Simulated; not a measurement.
# MnIr: the cost of one run

Method: DFT PBE, PAW, plane waves, scalar-relativistic.

## Step 1: The structure to begin with

Symmetry: P4/mmm, No. 123, tetragonal system. The conventional cell has a = 2.726 Å, b = 2.726 Å, c = 3.643 Å, α = 90.00°, β = 90.00°, γ = 90.00°. Mn (site symmetry 4/mmm) has 8 Ir at 2.65 Å and 4 Mn at 2.73 Å as nearest neighbours. Ir (site symmetry 4/mmm) is surrounded by 8 Mn at 2.65 Å and 4 Ir at 2.73 Å.

As a file:

```xyz
2
Lattice="2.7259 0.0000 0.0000 0.0000 2.7259 0.0000 0.0000 0.0000 3.6430" Properties=species:S:1:pos:R:3 pbc="T T T"
Mn    1.3629    1.3629    1.8215
Ir    0.0000    0.0000    0.0000
```

Atoms are counted from 1 in the order of input.yaml (Ir2 and so on).

First come: parallel moments, plain SCF; opposed moments +-, plain SCF; no spin polarisation; spin on, no moments given (the program may seed its own), plain SCF. Further starts follow from what these give.

A plain SCF has the search for lower states switched off and ends at the first converged state. Ends within 0.2 meV/atom and 0.1 μB count as one state.

The total moment includes the space between the atomic spheres.

## Step 2: Parallel moments, plain SCF

input.yaml

```yaml
crystal:
  lattice:
    - [2.72589664, 0.0, 0.0]
    - [0.0, 2.72589664, 0.0]
    - [0.0, 0.0, 3.643]
  atoms:
    - { symbol: Mn, position: [0.5, 0.5, 0.5], spin: 4.5 }
    - { symbol: Ir, position: [0.0, 0.0, 0.0], spin: 1.0 }
magnetization:
  spin_polarized: true
hamiltonian:
  xc: pbe
  pseudopotentials: { kind: paw }
basis:
  ecutwfc: 420
kpoints:
  mp_grid: { grid: [10, 10, 8] }
scf:
  occupations: { method: fermi_dirac, width: 0.05 }
  lower_state_search: "off"
output:
  forces: true
  stress: true
```

**Question.** How long does this run take on 2 threads of an x86-64 CPU, shared host, and how much memory does it need?

About 2.5 s, with a peak of 0.44 GiB.
